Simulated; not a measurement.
# Monolayer Ti2Te2P: relaxation and tunnelling images, part 2 of 2

Aim: relax monolayer Ti2Te2P, then simulate its STM images at several biases.

DFT PBE+D3(BJ), scalar-relativistic, plane waves, PAW. The steps go on from the part before.

## 5. Densities by energy window

The windows are in eV from the zero of bias; a denser mesh resolves them.

File input.yaml:

```yaml
crystal:
  lattice:
    - [3.5864260628, 0.0, 0.0]
    - [-1.7932130314, 3.1059360792, 0.0]
    - [0.0, 0.0, 24.2949006163]
  atoms:
    - { symbol: Te, position: [0.0, 0.0, 0.3702788519] }
    - { symbol: Ti, position: [0.3333333333, 0.6666666667, 0.4462214847] }
    - { symbol: P, position: [0.6666666667, 0.3333333333, 0.499999988] }
    - { symbol: Ti, position: [0.0, 0.0, 0.5537785182] }
    - { symbol: Te, position: [0.3333333333, 0.6666666667, 0.629721164] }
basis:
  ecutwfc: 420
  fft_grid_basis: typed
kpoints:
  mp_grid: { grid: [24, 24, 1] }
hamiltonian:
  xc: pbe
  dispersion: d3bj
scf:
  occupations: { method: gaussian, width: 0.05 }
output:
  forces: true
  eigenvalues: true
  band_densities:
    - { e_range: [-2.0, -1.0] }
    - { e_range: [-1.0, -0.5] }
    - { e_range: [-0.5, -0.25] }
    - { e_range: [-0.25, 0.0] }
    - { e_range: [0.0, 0.25] }
    - { e_range: [0.25, 0.5] }
    - { e_range: [0.5, 1.0] }
    - { e_range: [1.0, 1.5] }
  band_residual_tolerance: 1.0e-05
  write_potential: true
  elf: true
  write_density: true
  volumetric_format: npy
efield:
  axis: 3
  dipole_correction: true
  ramp_width: 0.04
checkpoint:
  read: start.run
  write: ck
  compress: false
  write_wavefunctions: false
  write_every: 100000
```

Launch:

```sh
$ dft run input.yaml --threads 1 --pin off --max-ram 2211MiB --backend cpu --events-out ev --progress --plain --runs-dir out
```

Standard output (excerpt; [...] marks lines left out):

```text
Warning: RAYON_NUM_THREADS=1 ignored (pool sized by the plan → 1); use --threads N
[...]
Pseudopotentials: kind: paw
Pseudopotential: Te, paw, valence charge 16, recommended cutoff 420 eV (normal), Te.paw
Pseudopotential: Ti, paw, valence charge 12, recommended cutoff 420 eV (normal), Ti.paw
Pseudopotential: P, paw, valence charge 5, recommended cutoff 420 eV (normal), P.paw
Functional definition: PBE
[...]
Crystal: 5 atoms, lattice volume = 270.626 Å³
Basis set: ecut = 420 eV, 5211 PW (Γ), exchange–correlation on 48×48×360 points (8 copies of the dense FFT grid, shifted against one another)
Bands: 37, of which v1, the nominal top of the filled ones, is band 31 counted from 1 (30 counted from 0)
Symmetry: 6 space group operations
k-points: 61 of 576 (time reversal used)
[...]
SCF iter   1: F=—  HF=-19721.753781 eV  |F-HF|=—  |Δ(HF+E_count)|=         —  Δρ=2.21e-4  dr2=2.41e-4  ethr=7.67e-7  p=0.000 e·Å  D=2.49e-8 V/Å  ΔV_dip=-0.00 eV  dr2_dipole=6.80e-13  V_vac-E_F(+/−)=4.88/4.88 eV  ⟨swp⟩=4.0  Hψ=16549  notcnv=0
[...]
WARN: The input density's exchange-correlation potential varies sharply where the density is thin. Do not read a vacuum level from v_tot or v_xc, or from such a field of the output density. On a cell that repeats whose density bears no net charge and no dipole along the vacuum's axis use [...]
--- Forces (eV/Å), atoms counted from 1 ---
  atom   1  Te     0.00000000     0.00000000     0.05984226
  atom   2  Ti     0.00000000    -0.00000000    -0.08012074
  atom   3  P      0.00000000     0.00000000     0.00000505
  atom   4  Ti     0.00000000     0.00000000     0.08011968
  atom   5  Te    -0.00000000    -0.00000000    -0.05984609
[...]
--- Band table (eV; the first three rows and the last of 61) ---
[...]
--- Band densities, each state counted as filled ---
  window                                       electrons  max residual (eV)  cut levels
  e_range: [-2, -1]                             3.913194             3.4e-9           0
  e_range: [-1, -0.5]                           1.631944             3.5e-9           0
  e_range: [-0.5, -0.25]                        0.708333             3.5e-9           0
  e_range: [-0.25, 0]                           0.673611             5.0e-9           0
  e_range: [0, 0.25]                            0.649306             3.0e-6           0
  e_range: [0.25, 0.5]                          0.270833             3.0e-6           0
  e_range: [0.5, 1]                             1.131944             3.5e-6           0
  e_range: [1, 1.5]                             2.770833             2.5e-6           0
```

It took 88 s on 1 thread of Arm Neoverse V2, shared host; peak memory 0.78 GiB.

This gives work function 4.88 eV.

band_densities.tsv:

```
# window	n_electrons	max_residual_ev	n_cut_levels
# fermi_ev = 1.553474
# range_zeros_ev = 1.553474
# range_zeros_ev: from where a range's energies are measured, in spin up and in spin down where the run solves two channels
e_range_-2_-1	3.913194	3.447e-9	0
e_range_-1_-0.5	1.631944	3.452e-9	0
e_range_-0.5_-0.25	0.708333	3.504e-9	0
e_range_-0.25_0	0.673611	4.991e-9	0
e_range_0_0.25	0.649306	2.998e-6	0
e_range_0.25_0.5	0.270833	3.014e-6	0
e_range_0.5_1	1.131944	3.464e-6	0
e_range_1_1.5	2.770833	2.466e-6	0
```

## 6. Tersoff–Hamann images

Tersoff–Hamann simulation (s-wave tip); biases are sample biases.

Images at several biases, each described by its contrast.

```csv
bias,set point (e/Å³),corrugation,brightest over
−2.00 V,7.8 × 10⁻⁵,45 pm,top Te atoms
−1.00 V,2.3 × 10⁻⁵,33 pm,top Te atoms
−0.50 V,8.9 × 10⁻⁶,40 pm,top Te atoms
−0.25 V,5.4 × 10⁻⁶,36 pm,top Te atoms
+0.25 V,1.3 × 10⁻⁵,27 pm,top Te atoms
+0.50 V,1.8 × 10⁻⁵,28 pm,top Te atoms
+1.00 V,3.1 × 10⁻⁵,26 pm,top Te atoms
+1.50 V,7.2 × 10⁻⁵,16 pm,top Te atoms
```

The slab has states at the Fermi level, though not all of them need reach the top face. Its work function (top face) is 4.88 eV.

Constant-current image at a set point of 4.4 × 10⁻⁷ e/Å³, bias −0.25 V (filled states), over one surface cell. Columns run along a, rows up along b; exposed atoms at Te (0.33, 0.67), Ti (1.00, 0.00).

Values in pm, 9 rows by 9 columns:
```
 0.52  3.47  8.27 12.37 14.32 13.66 10.53  5.82  1.58
 4.00  8.09 12.66 15.70 16.35 14.44 10.47  5.82  2.98
 8.61 12.56 16.00 17.67 17.10 14.44 10.53  7.09  6.24
12.11 15.12 17.22 17.67 16.35 13.66 10.66  8.92  9.54
13.38 15.12 16.00 15.70 14.32 12.39 10.81 10.43 11.50
12.11 12.56 12.66 12.37 11.81 11.22 10.90 11.01 11.50
 8.61  8.09  8.27  9.05 10.02 10.74 10.90 10.43  9.54
 4.00  3.47  4.98  7.61 10.02 11.22 10.81  8.92  6.24
 0.52  1.40  4.98  9.05 11.81 12.39 10.66  7.09  2.98
```

The brightest spots lie over the top Te atoms; the darkest points are over the Ti atoms about 1.8 Å below the slab's top atoms. The corrugation is 18 pm at a mean tip height of 4.5 Å.

Constant-current image at a set point of 1.2 × 10⁻⁴ e/Å³, bias +0.25 V (empty states), over one surface cell. Columns run along a, rows up along b; exposed atoms at Te (0.33, 0.67), Ti (1.00, 0.00).

Ten even steps from '0' (0.00 pm) to '9' (90.89 pm):
```
124567888888765421
245678899988765422
456788999988765433
567889999988765444
678899999988765555
788999999988765556
789999999987766667
889999999887666667
889999998877666677
888888888776666677
788888877766666677
777777776666666667
666666666666666666
555555566666666655
444445566666666554
222345566777665543
112345677777765432
012456778887765421
```

The brightest spots lie over the top Te atoms; the darkest points are over the Ti atoms about 1.8 Å below the slab's top atoms. The corrugation is 91 pm at a mean tip height of 2.4 Å.

## 7. More from the same densities

Decay of the current with height.

Near 4 Å the plane average falls as exp(−2.68 z/Å), a factor of 15 per ångström, which gives an apparent barrier of 6.9 eV (0.952 eV Å² times the slope squared). The vacuum level lies 4.88 eV above zero bias.

Shares of each window's states by atomic plane (%), top plane first:

```csv
window (eV),states,1 Te,2 Ti,3 P,4 Ti,5 Te
-2 to -1,3.91,29,18,6,18,29
-1 to -0.5,1.63,22,24,7,24,22
-0.5 to -0.25,0.71,23,22,10,22,23
-0.25 to +0,0.67,14,29,14,29,14
+0 to +0.25,0.65,12,31,14,31,12
+0.25 to +0.5,0.27,12,32,13,32,12
+0.5 to +1,1.13,9,36,10,36,9
+1 to +1.5,2.77,7,39,9,39,7
```

## 8. Summary of results

This closing draws on all 2 parts.

```
                            quantity         value
             work function, top face       4.88 eV
         gap of the slab on its mesh  none (metal)
corrugation at −0.25 V, tip 4.5 Å up         18 pm
corrugation at +0.25 V, tip 2.4 Å up         91 pm
```

What this shows: At −0.25 V the brightest spots lie over the top Te atoms; the darkest points are over the Ti atoms about 1.8 Å below the slab's top atoms. At +0.25 V the brightest spots lie over the top Te atoms; the darkest points are over the Ti atoms about 1.8 Å below the slab's top atoms. The model has an s-wave tip and no tip-sample forces.
